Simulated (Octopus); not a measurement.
# LaMg (Pm-3m) in Octopus: equation of state

How stiff is LaMg in PBEsol, and what volume does it want? The cell is scaled to several volumes.

All numbers are computed with Octopus 16.4; they aren't measurements. Logs are shortened: lines on timing, memory, paths and dates and some standing lists are left out, and cuts for length are marked.

**1. The structure**

The structure is cubic, space group Pm-3m (No. 221). Conventional cell: a = 3.965 Å, b = 3.965 Å, c = 3.965 Å, α = 90.00°, β = 90.00°, γ = 90.00°. La (site symmetry m-3m) has 8 Mg at 3.43 Å as nearest neighbours. Around Mg (site symmetry m-3m) lie 8 La at 3.43 Å.

**2. Equation of state, PBEsol, 31.17 Å³/atom**

inp

```
CalculationMode = gs
UnitsOutput = eV_Angstrom
PeriodicDimensions = 3
ExperimentalFeatures = yes
PseudopotentialSet = pseudodojo_pbesol
%LatticeParameters
 1*angstrom | 1*angstrom | 1*angstrom
%
%LatticeVectors
 3.965 | 0 | 0
 0 | 3.965 | 0
 0 | 0 | 3.965
%
%ReducedCoordinates
 "La" | 0.5 | 0.5 | 0.5
 "Mg" | 0 | 0 | 0
%
%Spacing
 0.10166667*angstrom | 0.10166667*angstrom | 0.10166667*angstrom
%
DerivativesOrder = 8
%KPointsGrid
 7 | 7 | 7
%
KPointsUseSymmetries = yes
XCFunctional = gga_x_pbe_sol + gga_c_pbe_sol
SmearingFunction = fermi_dirac
Smearing = 0.05*eV
ExtraStates = 10
Eigensolver = chebyshev_filter
ConvRelDens = 3e-7
MaximumIter = 120
```

Potentials or basis: pseudodojo_pbesol (PseudoDojo 0.4, PBEsol).

Run with:

```
$ OMP_NUM_THREADS=1 octopus > out.log
```

out.log:

```text
Running octopus

[... 13 lines left out ...]

Input: [AllElectronType = no]
Input: [PseudopotentialSet = pseudodojo_pbesol]
Reading Coordinates from ReducedCoordinates block

****************************** Species *******************************
  Species 'La'
    type             : pseudopotential
    file             : 'La.upf'
    file format      : UPF2
    valence charge   : 11.0
    atomic number    :  57
    form on file     : kleinman-bylander
    lmax             : 3
    llocal           : -1
    projectors per l : 2
    total projectors : 8
    application form : kleinman-bylander
    orbitals         : 10
    bound orbitals   : 10

  Species 'Mg'
    type             : pseudopotential
    file             : 'Mg.upf'
    file format      : UPF2
    valence charge   : 10.0
    atomic number    :  12
    form on file     : kleinman-bylander
    lmax             : 1
    llocal           : -1
    projectors per l : 2
    total projectors : 4
    application form : kleinman-bylander
    orbitals         :  5
    bound orbitals   :  5

**********************************************************************

***************************** Symmetries *****************************
Space group No.  221
International: Pm-3m
Schoenflies: Oh^1
Info: The system has    48 symmorphic symmetries that can be used.
  Index                Rotation matrix                      Fractional translations
    1 :     1   0   0     0   1   0     0   0   1      0.000000    0.000000    0.000000
    2 :    -1   0   0     0  -1   0     0   0  -1      0.000000    0.000000    0.000000
    3 :     0   1   0    -1   0   0     0   0   1      0.000000    0.000000    0.000000
    4 :     0  -1   0     1   0   0     0   0  -1      0.000000    0.000000    0.000000
    5 :    -1   0   0     0  -1   0     0   0   1      0.000000    0.000000    0.000000
    6 :     1   0   0     0   1   0     0   0  -1      0.000000    0.000000    0.000000
[... 40 lines left out ...]
   47 :     1   0   0     0   0   1     0  -1   0      0.000000    0.000000    0.000000
[... 261 lines left out ...]
--------------------------%------------------%--------------%---------
--------------------------%------------------%--------------%---------
--------------------------%------------------%-------------%%---------
--------------------------%------------------%-------------%%%--------
--------------------------%------------------%------------%%%%--------
%-------------------------%-----%------------%------------%%%%%%%-----
%-------------------------%-----%-----------%%----------%%%%%%%%%%----
%-------------------------%-----%-----------%%---------%%%%%%%%%%%%%--
                                                          ^

Fermi energy =     5.636490 eV

**********************************************************************

*********************** SCF CYCLE ITER #    2 ************************
 etot  = -2.56355277E+03 abs_ev   =  2.79E+00 rel_ev   =  6.02E-03
 ediff =        7.83E-02 abs_dens =  5.21E-01 rel_dens =  2.48E-02
Matrix vector products: 500
Converged eigenvectors: 0
[... 219 lines left out ...]
Fermi energy =     5.072589 eV

**********************************************************************

Info: restarting mixing.

*********************** SCF CYCLE ITER #   21 ************************
 etot  = -2.56939646E+03 abs_ev   =  2.34E-03 rel_ev   =  4.99E-06
 ediff =        6.88E-05 abs_dens =  8.42E-04 rel_dens =  4.01E-05
Matrix vector products: 500
Converged eigenvectors: 0
[... 231 lines left out ...]
Fermi energy =     5.070636 eV

**********************************************************************

Info: restarting mixing.

*********************** SCF CYCLE ITER #   41 ************************
 etot  = -2.56939246E+03 abs_ev   =  6.70E-05 rel_ev   =  1.43E-07
 ediff =        2.04E-06 abs_dens =  4.13E-06 rel_dens =  1.97E-07
Matrix vector products: 500
Converged eigenvectors: 1
[... 7 lines left out ...]
*********************** SCF CYCLE ITER #   42 ************************
 etot  = -2.56939245E+03 abs_ev   =  5.95E-06 rel_ev   =  1.27E-08
 ediff =        4.91E-07 abs_dens =  5.65E-06 rel_dens =  2.69E-07
Matrix vector products: 500
Converged eigenvectors: 23

#  State  KPoint  Eigenvalue [eV]  Occupation    Error
      1       1      -70.089660    2.000000   ( 6.5E-09)
      1       2      -70.089654    2.000000   ( 1.9E-08)
      1       3      -70.089649    2.000000   ( 1.9E-08)
      1       4      -70.089644    2.000000   ( 2.3E-08)
      1       5      -70.089642    2.000000   ( 2.2E-08)
      1       6      -70.089637    2.000000   ( 2.2E-08)
      1       9      -70.089633    2.000000   ( 2.2E-08)
      1       7      -70.089632    2.000000   ( 2.3E-08)
[... 23 lines left out ...]
     20       1        8.797518    0.000000   ( 3.3E-07)
     21      19        8.827017    0.000000   ( 3.7E-03)
     21       2        8.873039    0.000000   ( 3.0E-03)
     21       5        9.044237    0.000000   ( 3.6E-03)
     20      20        9.108142    0.000000   ( 1.5E-03)
     21      20        9.125580    0.000000   ( 8.5E-04)
     21       9        9.156673    0.000000   ( 1.8E-03)
     21       1       14.161034    0.000000   ( 2.1E-04)

Density of states:

---------------------------------------------------------------%------
---------------------------------------------------------------%------
---------------------------------------------------------------%------
---------------------------------------------------------------%------
---------------------------------------------------------------%------
---------------------------------------------------------------%------
---------------------------%--------------------%--------------%------
---------------------------%--------------------%--------------%------
---------------------------%--------------------%-------------%%%-----
%--------------------------%-------%------------%----------%%%%%%-----
                                                              ^

Fermi energy =     5.070629 eV

**********************************************************************

Info: SCF converged in   42 iterations

** Warning:
**   Some of the states are not fully converged!

Info: Number of matrix-vector products:      21000
Info: Finished writing information to 'restart/gs'.

Octopus emitted 46 warnings.
```

static/info:

```text
**

********************** Brillouin zone sampling ***********************
Dimensions of the k-point grid      =  7  7  7
Total number of k-points            = 343
[... 510 lines left out ...]
      rel_energy =  5.20253458E-09 ( 0.00000000E+00)
      abs_dens =  5.65305555E-06 ( 0.00000000E+00)
      rel_dens =  2.69193122E-07 ( 3.00000000E-07)
      abs_evsum =  5.94734085E-06 ( 0.00000000E+00) [eV]
      rel_evsum =  1.26821577E-08 ( 0.00000000E+00)

Forces on the ions [eV/A]
 Ion                        x              y              z
   1        La   0.00000000E+00   0.00000000E+00   0.00000000E+00
   2        Mg   0.00000000E+00   0.00000000E+00   0.00000000E+00
 ----------------------------------------------------------
 Max abs force   0.00000000E+00   0.00000000E+00   0.00000000E+00
   Total force   0.00000000E+00   0.00000000E+00   0.00000000E+00
```

Run time: 9.3 min. Hardware: 1 thread of Intel Xeon 6975P-C (Granite Rapids), shared host; peak memory 1.1 GiB.

Results:

- Free energy: -2569.4183 eV
- Band gap on the k mesh: none (metal or under the smearing width)

**3. Equation of state, PBEsol, 30.54 Å³/atom (volume scaled by 0.98)**

Edit inp of step 2 so:

```diff
@@ -9,5 +9,5 @@
 %LatticeVectors
- 3.965 | 0 | 0
- 0 | 3.965 | 0
- 0 | 0 | 3.965
+ 3.9383884599 | 0 | 0
+ 0 | 3.9383884599 | 0
+ 0 | 0 | 3.9383884599
 %
@@ -18,3 +18,3 @@
 %Spacing
- 0.10166667*angstrom | 0.10166667*angstrom | 0.10166667*angstrom
+ 0.10098432*angstrom | 0.10098432*angstrom | 0.10098432*angstrom
 %
```

Potentials or basis: pseudodojo_pbesol (PseudoDojo 0.4, PBEsol).

Run with:

```
$ OMP_NUM_THREADS=1 octopus > out.log
```

Wall time 8.9 min (1 thread of Intel Xeon 6975P-C (Granite Rapids), shared host); peak memory 1.1 GiB.

Results (log left out):

- Free energy: -2569.4260 eV
- Band gap on the k mesh: none (metal or under the smearing width)

**4. Equation of state, PBEsol, 31.79 Å³/atom (volume scaled by 1.02)**

Edit inp of step 3 so:

```diff
@@ -9,5 +9,5 @@
 %LatticeVectors
- 3.9383884599 | 0 | 0
- 0 | 3.9383884599 | 0
- 0 | 0 | 3.9383884599
+ 3.9912590434 | 0 | 0
+ 0 | 3.9912590434 | 0
+ 0 | 0 | 3.9912590434
 %
@@ -18,3 +18,3 @@
 %Spacing
- 0.10098432*angstrom | 0.10098432*angstrom | 0.10098432*angstrom
+ 0.10233998*angstrom | 0.10233998*angstrom | 0.10233998*angstrom
 %
@@ -32 +32,6 @@
 MaximumIter = 120
+%Output
+ density | cube
+ elf | cube
+ potential | cube
+%
```

Potentials or basis: pseudodojo_pbesol (PseudoDojo 0.4, PBEsol).

Run with:

```
$ OMP_NUM_THREADS=1 octopus > out.log
```

out.log:

```text
Running octopus

[... 13 lines left out ...]

Input: [AllElectronType = no]
Input: [PseudopotentialSet = pseudodojo_pbesol]
Reading Coordinates from ReducedCoordinates block

****************************** Species *******************************
  Species 'La'
    type             : pseudopotential
    file             : 'La.upf'
    file format      : UPF2
    valence charge   : 11.0
    atomic number    :  57
    form on file     : kleinman-bylander
    lmax             : 3
    llocal           : -1
    projectors per l : 2
    total projectors : 8
    application form : kleinman-bylander
[... 847 lines left out ...]
     21       5        8.824098    0.000000   ( 3.7E-03)
     20      20        8.869925    0.000000   ( 1.9E-03)
     21      20        8.880192    0.000000   ( 1.0E-03)
     21       9        8.929641    0.000000   ( 1.6E-03)
     21       1       13.789619    0.000000   ( 9.0E-05)

Density of states:

---------------------------------------------------------------%------
---------------------------------------------------------------%------
---------------------------------------------------------------%------
---------------------------------------------------------------%------
---------------------------------------------------------------%------
---------------------------------------------------------------%------
---------------------------%--------------------%--------------%------
---------------------------%--------------------%--------------%------
---------------------------%--------------------%------------%%%%-----
%--------------------------%-------%------------%-----------%%%%%-----
                                                              ^

Fermi energy =     4.934394 eV

**********************************************************************

Info: SCF converged in   40 iterations

** Warning:
**   Some of the states are not fully converged!

Info: Number of matrix-vector products:      20000
Info: Writing output to static/

Info: Finished writing information to 'restart/gs'.

Octopus emitted 45 warnings.
```

Wall time 8.9 min (1 thread of Intel Xeon 6975P-C (Granite Rapids), shared host); peak memory 1.1 GiB.

What came out:

```
Free energy            : -2569.4061 eV
Band gap on the k mesh : none (metal or under the smearing width)
```

**5. Equation of state, PBEsol, 29.92 Å³/atom (volume scaled by 0.96)**

Edit inp of step 4 so:

```diff
@@ -9,5 +9,5 @@
 %LatticeVectors
- 3.9912590434 | 0 | 0
- 0 | 3.9912590434 | 0
- 0 | 0 | 3.9912590434
+ 3.9114123499 | 0 | 0
+ 0 | 3.9114123499 | 0
+ 0 | 0 | 3.9114123499
 %
@@ -18,3 +18,3 @@
 %Spacing
- 0.10233998*angstrom | 0.10233998*angstrom | 0.10233998*angstrom
+ 0.10029262*angstrom | 0.10029262*angstrom | 0.10029262*angstrom
 %
@@ -32,6 +32 @@
 MaximumIter = 120
-%Output
- density | cube
- elf | cube
- potential | cube
-%
```

Run with:

```
$ OMP_NUM_THREADS=1 octopus > out.log
```

It took 9.6 min on 1 thread of Intel Xeon 6975P-C (Granite Rapids), shared host; peak memory 1.1 GiB.

The run converged. Its results:

```
Free energy            : -2569.4284 eV
Band gap on the k mesh : none (metal or under the smearing width)
```

**6. Equation of state, PBEsol, 32.41 Å³/atom (volume scaled by 1.04)**

Edit inp of step 5 so:

```diff
@@ -9,5 +9,5 @@
 %LatticeVectors
- 3.9114123499 | 0 | 0
- 0 | 3.9114123499 | 0
- 0 | 0 | 3.9114123499
+ 4.0171770361 | 0 | 0
+ 0 | 4.0171770361 | 0
+ 0 | 0 | 4.0171770361
 %
@@ -18,3 +18,3 @@
 %Spacing
- 0.10029262*angstrom | 0.10029262*angstrom | 0.10029262*angstrom
+ 0.10300454*angstrom | 0.10300454*angstrom | 0.10300454*angstrom
 %
@@ -32 +32,6 @@
 MaximumIter = 120
+%Output
+ density | cube
+ elf | cube
+ potential | cube
+%
```

Potentials or basis: pseudodojo_pbesol (PseudoDojo 0.4, PBEsol).

Run with:

```
$ OMP_NUM_THREADS=1 octopus > out.log
```

Wall time 9.9 min (1 thread of Intel Xeon 6975P-C (Granite Rapids), shared host); peak memory 1.1 GiB.

The run converged. Its results:

| Item | Value |
| --- | --- |
| Free energy | -2569.3893 eV |
| Band gap on the k mesh | none (metal or under the smearing width) |

**7. Equation of state, PBEsol**

This step only gathers the single runs of the series.

Results:

- Equilibrium volume: 29.95 Å³/atom (rough: see the caveat)
- Bulk modulus: 34 GPa (rough)

Energy against volume, from the lowest point:
| volume (Å³/atom) | energy (meV/atom) |
| --- | --- |
| 29.921 | 0.00 |
| 30.544 | 1.20 |
| 31.167 | 5.04 |
| 31.791 | 11.14 |
| 32.414 | 19.57 |

Caveat: the fit is doubtful: noisy points or a state that changes with volume; the minimum lies near or beyond the end of the volumes run; the number of grid points is fixed, so the spacing changes with the cell, which shifts volumes and moduli. Spin-orbit coupling is left out, which matters for the levels of La.
